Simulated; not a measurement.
Runs of the program on MgTe. It takes space group Fm-3m (No. 225, cubic). Conventional cell: a = 5.945 Å, b = 5.945 Å, c = 5.945 Å, α = 90.00°, β = 90.00°, γ = 90.00°. Around Te (site symmetry m-3m) lie 6 Mg at 2.97 Å. Mg (site symmetry m-3m) is surrounded by 6 Te at 2.97 Å. The cell comes from a database or a generator and needn't be the stable form of this composition.

```csv
task,level,spin,cell,k mesh,points for each segment of the path,gap on the mesh (eV),pressure (GPa),relaxed volume (Å³/atom)
relaxation of cell and atoms,RPBE+D3(BJ),off,relaxed,8 × 8 × 8,-,0.66,0.0,(c)
relaxation of cell and atoms,PBEsol+D4,off,relaxed,8 × 8 × 8,-,(b),0.0,25.15
relaxation of cell and atoms,revPBE+D4,off,relaxed,8 × 8 × 8,-,(d),0.0,25.43
relaxation of cell and atoms,LDA,off,relaxed,8 × 8 × 8,-,0.39,0.0,24.98
relaxation of cell and atoms,revPBE+D3(BJ),off,relaxed,8 × 8 × 8,-,0.58,0.0,(a)
band structure,LDA,"SOC, no magnetisation",as given,6 × 6 × 6,14,0.07,-2.3,-
relaxation of cell and atoms,PBEsol,off,relaxed,8 × 8 × 8,-,0.45,0.0,25.75
relaxation of cell and atoms,RPBE+D4,off,relaxed,8 × 8 × 8,-,0.58,0.0,25.14
```

Alike in all rows: potentials or basis built-in PAW; cutoff (eV) 420; smearing fermi-dirac 0.05 eV.

Estimate the missing entries.

(a) 24.81; (b) 0.46; (c) 20.47; (d) 0.56.

Caveats: the PAW data sets come from PBE, with cores solved anew for the run's functional, which leaves a small shift of forces and pressure; the plane-wave basis is chosen anew once the cell has moved, so the energies of steps on either side of that aren't comparable (some runs); spin-orbit coupling is left out, which moves the levels of the heavy elements (some runs); the volume moved by over 15 % (some runs).

A k mesh can miss the band edges, and rows without SOC leave out spin-orbit coupling on Te.

Runs at the PBE level aren't shown here.

Run times: 8 timed runs behind this (inputs of 2 atoms) needed 1.4 to 4.1 s of wall time each (median 2.6 s), on 2 threads of AMD EPYC 9R45 (Zen 5) or Intel Xeon 6975P-C (Granite Rapids). Among them: PBEsol cell relaxation, 1.4 s; LDA cell relaxation, 1.5 s; PBEsol+D4 cell relaxation, 2.5 s; revPBE+D3(BJ) cell relaxation, 2.8 s; RPBE+D3(BJ) cell relaxation, 3.4 s; LDA band structure with spin-orbit coupling, 4.1 s. This isn't a like-for-like benchmark. The hosts were shared, so the times are rough. The program was a development build.
